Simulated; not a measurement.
Runs of the program on InTe. Symmetry: Fm-3m, No. 225, cubic system. The conventional cell has a = 6.160 Å, b = 6.160 Å, c = 6.160 Å, α = 90.00°, β = 90.00°, γ = 90.00°. Te (site symmetry m-3m) has 6 In at 3.08 Å as nearest neighbours. Around In (site symmetry m-3m) lie 6 Te at 3.08 Å.

| share of exact exchange | gap on the mesh (eV) | pressure (GPa) |
| --- | --- | --- |
| 0.15 | none | 1.5 |
| 0.25 | none | (a) |
| 0.2 | none | 1.2 |
| 0.4 | none | -0.1 |
| 0.3 | none | (b) |

Alike in all rows: task single point; level HSE06 form with a typed share of exact exchange; potentials or basis built-in PAW; no spin polarisation; cell as given; k mesh 4 × 4 × 4; cutoff (eV) 420; smearing fermi-dirac 0.05 eV; the mesh is coarse, so values aren't converged.

Question: Fill in the values left out.

Answer: (a) 0.8; (b) 0.5.

Caveats: all runs use coarse meshes; the PAW data sets come from PBE, with cores solved anew for the run's functional, which leaves a small shift of forces and pressure; the thresholds are loose for stress.

A k mesh can miss the band edges, and the runs leave out spin-orbit coupling on In, Te.

A gap of «none» marks a metal or a gap under the smearing width.

Run times: 5 timed runs behind this (inputs of 2 atoms) took 9.7 to 10 s of wall time each (median 10 s), on 2 threads of Arm Neoverse V2. Launch command: `dft run input.yaml --threads 2 --pin off --max-ram 5632MiB --backend cpu --events-out ev --progress --plain --runs-dir out`. The hosts were shared, so the times are rough. The program was a development build.
